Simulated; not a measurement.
**Two states of TlCrS₂**

```
CELL_PARAMETERS angstrom
3.50870 2.02575 14.49234
-1.75435 1.01287 7.24617
0.00000 -2.02575 7.24617
ATOMIC_POSITIONS crystal
Tl 0.08335 0.16670 0.16670
Tl 0.58335 0.16670 0.16670
S 0.19500 0.39000 0.39000
S 0.69500 0.39000 0.39000
Cr 0.00000 0.00000 0.00000
Cr 0.50000 0.00000 0.00000
S 0.30500 0.61000 0.61000
S 0.80500 0.61000 0.61000
```

Level: r2SCAN; 500 eV; 3×6×6 Γ-centred mesh; gaussian occupations (width 0.0422 eV); the program, fixed geometry.

State A: Cr5 up, Cr6 up (collinear spin). State B: Cr5 up, Cr6 down (collinear spin).

Compare the two self-consistent states.

State A is lower by 7.9 meV an atom at zero smearing.

```csv
state,free energy (meV/atom),largest moment in a small sphere (μB),net moment (μB/cell),gap on mesh (eV),pressure (GPa),largest force (eV/Å)
A,0.0,2.71,6.00,0.17,6.7,0.70
B,7.9,2.62,0.00,0.34,6.4,0.78
```

Origin: a database entry at a rescaled volume. Caveats: no spin-orbit coupling, which can shift this gap by tenths of an eV; an odd or shifted mesh can miss the band edges, so this level's true gap may be smaller.

Of two timed runs behind this (inputs of 8 atoms), the shorter took 3.2 min of wall time and the longer 3.8 min, on one thread (processor not recorded). The program was a development build.
